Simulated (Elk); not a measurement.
Set up this calculation in Elk 11.2.3 (patched build), as an ASE script.

* Task: equation of state
* Functional: RPBE
* Dispersion: D3
* Potentials or basis: APW+lo
* rgkmax: 8
* k mesh: 7 × 7 × 7
* Occupations: fermi-dirac, width 0.05 eV
* Spin: no spin polarisation
* Muffin-tin radii: C 1.51, W 2.36 bohr
* gmaxvr: 14
* lmaxapw: 9
* lmaxo: 8
* nrmtscf: 1.5
* nempty: 8
* epspot: 1e-06
* epsengy: 1e-05
* maxscl: 120
* tforce: yes

The system is WC.

```
W C
1.0
     0.00000    2.19268    2.19268
     2.19268    0.00000    2.19268
     2.19268    2.19268    0.00000
W C
1 1
Cartesian
  0.0000 0.0000 0.0000
  2.1927 2.1927 2.1927
```

Measurements of this composition are mostly on another form, of space group No. 187.

These files were run (other wordings do the same):

run.py

```python
from ase.io import read
from dftd3.ase import DFTD3
from dftd4.ase import DFTD4
from ase.calculators.elk import ELK, ElkProfile

atoms = read("WC.xyz", format="extxyz")
params = {
    'tasks': [[0]],
    'xctype': [100, 117, 130],
    'ngridk': [7, 7, 7],
    'rgkmax': 8.0,
    'gmaxvr': 14.0,
    'lmaxapw': 9,
    'lmaxo': 8,
    'nrmtscf': 1.5,
    'nempty': 8,
    'epspot': 1e-06,
    'epsengy': 1e-05,
    'maxscl': 120,
    'stype': 3,
    'swidth': 0.001837466,
    'tforce': True,
}
atoms.calc = ELK(profile=ElkProfile(command="elk", sppath="./"), directory=".", **params)
print("forces (eV/A)")
print(atoms.get_forces().round(5))
print("energy (eV)", atoms.get_potential_energy())
for name, calc in [('D3', DFTD3(method='rpbe', damping='d3zero')), ('D3(BJ)', DFTD3(method='rpbe', damping='d3bj')), ('D4', DFTD4(method='rpbe'))]:
    copy = atoms.copy()
    copy.calc = calc
    print("dispersion", name, "energy (eV)", copy.get_potential_energy())
print("Fermi level (eV)", atoms.calc.get_fermi_level())
```

Potentials or basis: APW+lo.

Command:

```sh
$ OMP_NUM_THREADS=4 python run.py
```

Results of the run:

```yaml
Equilibrium_volume: "10.36 Å³/atom (rough: see the caveat)"
Bulk_modulus: 374 GPa (rough)
```

Caveat: the basis is too light for moduli.

Run time: 100 s on 4 threads of Arm Neoverse N1 (shared host).
